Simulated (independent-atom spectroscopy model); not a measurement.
## Sr₂H₆Ru: electron backscattering and penetration

Material: Sr₂H₆Ru, density 4.273 g/cm³ (from a cell in the Crystallography Open Database). Simulated by single-scattering Monte Carlo in a thick homogeneous target (6000 tracks per energy, so values carry statistical noise): Dirac partial-wave elastic cross sections of free atoms and continuous slowing down by the Joy-Luo formula, without straggling or secondary electrons. Tracks are followed down to 3 % of the beam energy or 100 eV, whichever is larger.

Input settings:

```yaml
task: "sem"
elements: ["Sr", "H", "Ru"]
counts: [2, 6, 1]
density: 4.273   # g/cm^3
beam_energy: [5, 7, 25]   # keV
tilt: 0   # deg
```

Beam tilt 0° from the normal.

```csv
beam (keV),backscatter coefficient,mean exit energy / beam energy,depth holding 99 % of tracks (nm),median deposition depth (nm),radius holding 90 % of exits (nm)
5,0.34,0.71,240,71,120
7,0.33,0.71,400,120,210
25,0.35,0.72,3100,920,1600
```

Run: 1.2 s of CPU time on 1 thread of Intel(R) Xeon(R) Processor @ 2.60GHz (shared host), peak memory 0.87 GiB.
